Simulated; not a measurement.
Input and command of a calculation (plane waves; scalar-relativistic PAW potentials unless the input names others):

```yaml
crystal:
  lattice:
    - [-3.1476068045, 0.0, 0.0]
    - [0.0, 5.4518149077, 0.0]
    - [1.5738034023, -0.9086358179, -6.3704647422]
  atoms:
    - { symbol: W, position: [0.5105383212, 0.5003357568, 0.002014541] }
    - { symbol: W, position: [-0.0085237802, 0.0003357568, 0.002014541] }
    - { symbol: S, position: [0.8869727617, 0.6260184843, 0.7561109058] }
    - { symbol: S, position: [0.3691381441, 0.1260184843, 0.7561109058] }
    - { symbol: S, position: [0.1329780345, 0.7079957589, 0.2479745532] }
    - { symbol: S, position: [0.6149965187, 0.2079957589, 0.2479745532] }
basis:
  ecutwfc: 420
kpoints:
  mp_grid: { grid: [10, 6, 10] }
hamiltonian:
  xc: pbesol
scf:
  occupation: { method: gaussian, width: 0.05 }
  max_iter: 75
output:
  forces: true
  eigenvalues: true
  stress: true
```

```bash
dft run input.yaml --threads 2 --pin off --max-ram 5120MiB --backend cpu --events-out ev --progress --plain --runs-dir out
```

Task: What is wrong with this input?

Result: The program refuses it, because of a misspelt key (the key scf.occupations typed as occupation). With the key spelt rightly it is accepted.

Abridged log:
```
Error: YAML parse error: error: line 20 column 3: unknown field `occupation`, expected one of max_iter, algorithm, n_extra_bands, self_checks, convergence, lower_state_search, omitted_lower_state_checks, lower_solution_reach, mixing, occupations, eigensolver, initial_density, exx
  --> <input>:20:3
   |
18 |   xc: pbesol
19 | scf:
20 |   occupation: { method: gaussian, width: 0.05 }
   |   ^ unknown field `occupation`, expected one of max_iter, algorithm, n_extra_bands, self_checks, convergence, lower_state_search, omitted_lower_state_checks, lower_solution_reach, mixing, occupations, eigensolver, initial_density, exx
21 |   max_iter: 75
22 | output:
   |
```